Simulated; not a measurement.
Runs of the program on CrPdO2. The structure is trigonal, space group R-3m (No. 166). The conventional cell has a = 2.944 Å, b = 2.944 Å, c = 18.058 Å, α = 90.00°, β = 90.00°, γ = 120.00°. Around Pd (site symmetry -3m) lie 2 O at 2.01 Å. Cr (site symmetry -3m) is surrounded by 6 O at 1.97 Å. O (site symmetry 3m) has 3 Cr at 1.97 Å and 1 Pd at 2.01 Å as nearest neighbours. The cell is a database's computed one.

```csv
task,level,spin,cell,k mesh,points for each segment of the path,gap on the mesh (eV),pressure (GPa),moment (μB),relaxed volume (Å³/atom),largest force (eV/Å)
band structure,BLYP,"collinear, ferromagnetic start",as given,10 × 10 × 10,14,none,11.3,2.81,-,0.16
relaxation of cell and atoms,LDA,"collinear, ferromagnetic start",relaxed,10 × 10 × 10,-,-,0.0,(a),10.64,-
band structure,LDA,"non-collinear, ferromagnetic start, SOC",as given,7 × 7 × 7,14,none,-11.6,2.68,-,0.35
relaxation of cell and atoms,revPBE,"collinear, ferromagnetic start",relaxed,10 × 10 × 10,-,-,0.0,2.82,11.80,-
relaxation of cell and atoms,BLYP,"collinear, ferromagnetic start",relaxed,10 × 10 × 10,-,-,0.0,2.81,(b),-
band structure,LDA,"collinear, ferromagnetic start",as given,10 × 10 × 10,14,none,-11.7,2.74,-,0.33
```

Alike in all rows: potentials or basis built-in PAW; cutoff (eV) 420; smearing fermi-dirac 0.05 eV.

Task: Fill in the values left out.

Result: (a) 2.67; (b) 12.02.

Caveats: a cell with one magnetic atom can't hold antiferromagnetic order, which such compounds often take; the PAW data sets come from PBE, with cores solved anew for the run's functional, which leaves a small shift of forces and pressure; semilocal functionals often make such compounds metallic where correlation or magnetic order opens a gap, which also shifts bond lengths (some runs); the plane-wave basis is chosen anew once the cell has moved, so the energies of steps on either side of that aren't comparable (some runs); the thresholds are loose for stress (some runs).

A k mesh can miss the band edges, and rows without SOC leave out spin-orbit coupling on Pd.

A gap of «none» marks a metal or a gap under the smearing width.

Runs at the PBE level aren't shown here.

Wall times with 4 atoms in the input: BLYP band structure, 9.7 s; LDA band structure, 12 s; revPBE cell relaxation, 30 s; LDA band structure with spin-orbit coupling, 34 s; BLYP cell relaxation, 35 s; LDA cell relaxation, 43 s. They ran on 2 threads of Intel Xeon 6975P-C (Granite Rapids) or Intel Xeon Platinum 8488C (Sapphire Rapids). Launch command: `dft run input.yaml --threads 2 --pin off --max-ram 5632MiB --backend cpu --events-out ev --progress --plain --runs-dir out`. Each time covers all that its run computed. The hosts were shared, and the program was a development build.
